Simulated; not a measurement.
The cell below derives from a database structure.

Input and command of a plane-wave DFT calculation:

```yaml
crystal:
  lattice:
    - [3.85037494, 0.0, 0.0]
    - [0.0, 3.85037494, 0.0]
    - [0.0, 0.0, 3.85037494]
  atoms:
    - { symbol: Co, position: [0.0, 0.0, 0.0], spin: 2.39 }
    - { symbol: Pd, position: [0.0, 0.5, 0.5], spin: 0.44 }
    - { symbol: Pd, position: [0.5, 0.0, 0.5], spin: 0.44 }
    - { symbol: Pd, position: [0.5, 0.5, 0.0], spin: 0.44 }
basis:
  ecutwfc: 420
kpoints:
  mp_grid: { grid: [12, 12, 12] }
hamiltonian:
  xc: pbe
scf:
  occupations: { method: gaussian, width: 0.1 }
output:
  forces: true
  stress: true
  eigenvalues: true
  populations: true
  write_density: true
  write_potential: true
  elf: true
  volumetric_format: npy
magnetization:
  spin_polarized: true
relax:
  adjacent_minimum: "off"
  f_tol: 0.01
  max_steps: 80
  cell: { stress_tol: 0.05 }
```

```bash
dft run input.yaml --threads 1 --pin off --max-ram 2560MiB --backend cpu --events-out ev --progress --plain --runs-dir out
```

Processor: Arm Neoverse N1, 1 thread, on a host shared with other jobs.

Question: How long does it run, and how much memory does it take?

Answer: About 4.4 min, peak memory 0.57 GiB. It solves 45 bands at 84 k points (after reduction by symmetry) with about 1141 plane waves (on the last cell), in 44 SCF iterations over 4 ionic steps.
